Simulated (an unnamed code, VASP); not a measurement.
**CsH: VASP beside the unnamed code**

File INCAR:

```
SYSTEM = CsH
PREC     = Accurate       ! precision mode
ENCUT    = 520            ! plane-wave cutoff, eV
EDIFF    = 1E-6           ! SCF threshold, eV
ISMEAR   = 0              ! smearing method
SIGMA    = 0.02           ! smearing width, eV
LREAL    = .FALSE.        ! projectors in reciprocal space
LASPH    = .TRUE.         ! aspherical terms in the spheres
NELM     = 100            ! most SCF steps
ALGO     = Normal         ! electronic algorithm
ISIF     = 2              ! what is computed and relaxed
LWAVE    = .FALSE.        ! write WAVECAR
LCHARG   = .FALSE.        ! write CHGCAR
GGA      = PE             ! functional
NBANDS   = 18             ! bands
```

The input KPOINTS:

```
Automatic mesh
0
G
  6 6 4
  0 0 0
```

POSCAR

```
CsH
1.0
    3.4094949693      3.4094949693      0.0000000000
   -3.4094949693      3.4094949693      0.0000000000
    0.0000000000      0.0000000000      6.3136768785
Cs H
2 2
Direct
    0.0000000000      0.0000000000      0.0000000000
    0.5000000000      0.5000000000      0.5000000000
    0.5000000000      0.5000000000      0.0000000000
    0.0000000000      0.0000000000      0.5000000000
```

Input for the unnamed code:

```yaml
crystal:
  lattice:
    - [3.4094949693, 3.4094949693, 0.0]
    - [-3.4094949693, 3.4094949693, 0.0]
    - [0.0, 0.0, 6.3136768785]
  atoms:
    - { symbol: Cs, position: [0.0, 0.0, 0.0] }
    - { symbol: Cs, position: [0.5, 0.5, 0.5] }
    - { symbol: H, position: [0.5, 0.5, 0.0] }
    - { symbol: H, position: [0.0, 0.0, 0.5] }
basis:
  ecutwfc: 420
kpoints:
  mp_grid: { grid: [6, 6, 4] }
  band_path: { path: [VBM, CBM], npoints: 2 }
hamiltonian:
  xc: pbe
scf:
  occupations: { method: gaussian, width: 0.02 }
output:
  forces: true
  stress: true
  eigenvalues: true
checkpoint:
  read: start.run
  write: ck
  compress: false
  write_wavefunctions: false
  write_every: 100000
```

Alike in both runs: task single point; functional PBE; k mesh 6 × 6 × 4; occupations gaussian, width 0.02 eV; no spin polarisation.

|  | VASP | unnamed code |
| --- | --- | --- |
| version | VASP 6.6.1 | unnamed code |
| potentials or method | VASP PAW PBE potentials, release 64 (Cs_sv, H) | scalar-relativistic, plane waves, PAW |
| plane-wave cutoff (eV) | 520 | 420 |
| valence electrons in the cell | 20 | 20 |

The unnamed code gave:

| Property | Result |
| --- | --- |
| gap on the k mesh at the Fermi level (eV) | 2.41 |
| least direct gap on the mesh (eV) | 2.41 |
| pressure (GPa) | -0.6 |
| largest component of the traceless stress (GPa) | 0.65 |

Estimate VASP's values.

gap on the k mesh at the Fermi level (eV): 2.40; least direct gap on the mesh (eV): 2.40; pressure (GPa): -0.6; largest component of the traceless stress (GPa): 0.67.

Caveats: spin-orbit coupling is left out, which moves the levels of the heavy elements. A k mesh can miss the band edges. Expect the measured gap to be larger: semilocal functionals such as PBE lack the derivative discontinuity.
